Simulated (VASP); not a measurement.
**MgPd under changes of volume**

One of the cells (16.093 Å³/atom); the others are scaled copies at fixed shape and fractional positions:

```
Pd Mg
1.0
     3.18093    0.00000    0.00000
     0.00000    3.18093    0.00000
     0.00000    0.00000    3.18093
Pd Mg
1 1
Direct
  0.50000 0.50000 0.50000
  0.00000 0.00000 0.00000
```

```yaml
Program: VASP 6.6.1
Functional: PBE
Potentials_or_basis: VASP PAW PBE potentials, release 64 (Pd, Mg)
Cutoff: 520 eV
k_mesh: 8 × 8 × 8
Occupations: fermi-dirac, width 0.05 eV
Spin: no spin polarisation
```

| volume (Å³/atom) | energy over the lowest point (meV/atom) | pressure (GPa) |
| --- | --- | --- |
| 14.831 | 39.82 | 10.1 |
| 15.146 | ? | ? |
| 15.462 | 10.54 | 4.8 |
| 16.093 | 0.00 | 0.6 |
| 16.408 | 0.57 | -1.2 |
| 16.724 | 4.51 | -2.8 |

**Question.** What does the run at 15.146 Å³/atom give?

**Answer.** Energy over the lowest point 22.56 meV/atom; pressure 7.3 GPa.

Worked out: A Birch-Murnaghan fit of order 3 (a polynomial in V^(-2/3)) to the other rows has its minimum at 16.20 Å³/atom with B0 = V·E''(V) = 94 GPa and B' = 4.6. It gives 22.60 meV/atom at 15.146 Å³/atom, against the run's 22.56, and -dE/dV = 7.4 GPa, against 7.3.

Energies are extrapolated to zero smearing.

Cost: 6 timed runs behind this (PBE equation of state; inputs of 2 atoms) needed 6 to 6.8 s of wall time each (median 6.5 s), on one MPI rank of Intel Xeon Platinum 8559C (Emerald Rapids). Launch command: `mpirun -np 1 vasp_std > vasp.out`. The hosts were shared with other jobs.
